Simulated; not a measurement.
# GdTiGe (I4/mmm): other levels of theory at one geometry

Aim: keep the cell of GdTiGe (I4/mmm) fixed and change the level of theory, to see how the gap, the moments and the pressure move.

Computed with an electronic-structure code (DFT at several levels, plane waves, PAW, unless a step's input says otherwise).

1 further run of the same task is left out (it didn't finish).

### 1 The starting structure

The structure is tetragonal, space group I4/mmm (No. 139). Conventional cell: a = 4.073 Å, b = 4.073 Å, c = 15.671 Å, α = 90.00°, β = 90.00°, γ = 90.00°. Gd (site symmetry 4mm) has 5 Ge at 3.01 to 3.22 Å and 4 Ti at 3.42 Å as nearest neighbours. Ti (site symmetry mmm) has 4 Ge at 2.77 Å and 4 Ti at 2.88 Å as nearest neighbours. Around Ge (site symmetry 4mm) lie 4 Ti at 2.77 Å and 4 Gd at 3.01 Å.

Structure file:

```
Gd Ti Ge
1.0
    -2.03658    2.03658    7.83532
     2.03658   -2.03658    7.83532
     2.03658    2.03658   -7.83532
Gd Ti Ge
2 2 2
Direct
  0.32477 0.32477 0.00000
  0.67523 0.67523 0.00000
  0.50000 0.00000 0.50000
  0.00000 0.50000 0.50000
  0.11942 0.11942 0.00000
  0.88058 0.88058 0.00000
```

An earlier run at PBE+U (U_eff = 6 eV on Gd 4f) left this cell at 21.666 Å³/atom and -0.05 GPa (8×8×8 mesh), a metal on this mesh, moments in the atoms' spheres Gd 7.30; Ti 0.77; Ge -0.06 μB.

Levels to run: PBE+U with U = 5 eV on Gd 4f; PBE+U with U = 2 eV on Gd 4f. Hardware: 4 threads of Arm Neoverse V1, shared host.

### 2 PBE+U with U = 5 eV on Gd 4f

The input, input.yaml:

```yaml
crystal:
  lattice:
    - [-2.0365828163, 2.0365828163, 7.8353187728]
    - [2.0365828163, -2.0365828163, 7.8353187728]
    - [2.0365828163, 2.0365828163, -7.8353187728]
  atoms:
    - { symbol: Gd, position: [0.3247706226, 0.3247706226, 0.0], spin: 8.03 }
    - { symbol: Gd, position: [0.6752293774, 0.6752293774, 0.0], spin: 8.03 }
    - { symbol: Ti, position: [0.5, 0.0, 0.5] }
    - { symbol: Ti, position: [0.0, 0.5, 0.5] }
    - { symbol: Ge, position: [0.1194165643, 0.1194165643, 0.0] }
    - { symbol: Ge, position: [0.8805834357, 0.8805834357, 0.0] }
basis:
  ecutwfc: 420
  ecutrho_ratio: 4
kpoints:
  mp_grid: { grid: [8, 8, 8] }
hamiltonian:
  xc: pbe
  hubbard: { sites: [{ species: Gd, l: f, u_eff: 5.0 }] }
scf:
  occupations: { method: gaussian, width: 0.05 }
  lower_state_search: "off"
output:
  forces: true
  stress: true
  eigenvalues: true
  populations: true
  hubbard: { sites: [{ species: Gd, l: f }] }
  dos: { projected: true, de: 0.02 }
magnetization:
  spin_polarized: true
checkpoint:
  read: start.run
  write: ck
  compress: false
  write_wavefunctions: false
  write_every: 100000
```

start.run holds the state of a PBE+U run on this cell.

Launch:

```console
$ dft run input.yaml --threads 4 --pin off --max-ram 8192MiB --backend cpu --events-out ev --progress --plain --runs-dir out
```

The runs that follow: PBE+U with U = 2 eV on Gd 4f.

What does the calculation give? Wanted: for each run, pressure; largest spin moment.

The runs gave:

| level | mesh | gap on the mesh (eV) | pressure (GPa) | largest spin moment (μB) | time |
| --- | --- | --- | --- | --- | --- |
| PBE+U with U = 2 eV on Gd 4f | 8×8×8 | metal | -0.2 | 7.27 | 28 s* |
| PBE+U with U = 5 eV on Gd 4f | 8×8×8 | metal | -0.1 | 7.30 | 25 s* |
| PBE+U with U = 6 eV on Gd 4f | 8×8×8 | metal | -0.1 | 7.30 | 1.9 min* |

Times are on 4 threads of Arm Neoverse V1, shared host; some runs start from a saved state, which makes them quicker. * Includes bands or densities of states.

The pressure runs from -0.2 GPa (PBE+U with U = 2 eV on Gd 4f) to -0.1 GPa (PBE+U with U = 6 eV on Gd 4f); a negative pressure means that level wants a smaller cell, a positive one a larger cell. Every level gives a metal. Runs that start from the base's state can stay on it, so another U may have a lower state that wasn't reached. No level here includes spin–orbit coupling. Total energies of different levels have different zeros and can't be compared.
